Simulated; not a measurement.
Runs of the program on Ga. The structure is tetragonal, space group I4/mmm (No. 139). The conventional cell has a = 2.769 Å, b = 2.769 Å, c = 4.622 Å, α = 90.00°, β = 90.00°, γ = 90.00°. Around Ga (site symmetry 4/mmm) lie 12 Ga at 2.77 to 3.03 Å. This isn't the form of Ga at room conditions, which is orthorhombic.

```csv
task,level,cell,k mesh,smearing,gap on the mesh (eV),pressure (GPa),relaxed volume (Å³/atom)
single point,PBE,as given,13 × 13 × 13,gaussian 0.028 eV,none,3.5,-
relaxation of cell and atoms,PBEsol+D4,relaxed,13 × 13 × 13,fermi-dirac 0.05 eV,none,0.0,16.89
relaxation of cell and atoms,RPBE+D3(BJ),relaxed,13 × 13 × 13,fermi-dirac 0.05 eV,none,0.0,14.59
relaxation of cell and atoms,BLYP+D4,relaxed,13 × 13 × 13,fermi-dirac 0.05 eV,none,0.0,(a)
phonons,LDA,as given,10 × 10 × 10,fermi-dirac 0.05 eV,none,-,-
```

Alike in all rows: potentials or basis built-in PAW; no spin polarisation; cutoff (eV) 420.

Question: Estimate the missing entries.

Answer: (a) 18.06.

Caveats: the PAW data sets come from PBE, with cores solved anew for the run's functional, which leaves a small shift of forces and pressure (some runs); the plane-wave basis is chosen anew once the cell has moved, so the energies of steps on either side of that aren't comparable (some runs); pairwise dispersion overbinds metals, which lowers pressure and volume (some runs); the volume moved by over 15 % (some runs).

A k mesh can miss the band edges, and the runs leave out spin-orbit coupling on Ga.

A gap of «none» marks a metal or a gap under the smearing width.

Wall times: PBE single point, 2 s; LDA phonon run, 8 s; BLYP+D4 cell relaxation, 9.5 s; RPBE+D3(BJ) cell relaxation, 15 s; PBEsol+D4 cell relaxation, 19 s. They ran on 2 threads of Arm Neoverse N1. Launch command: `dft run input.yaml --threads 2 --pin off --max-ram 5632MiB --backend cpu --events-out ev --progress --plain --runs-dir out`. The times give a sense of scale, and aren't a controlled comparison. The hosts were shared with other jobs. The program was a development build.
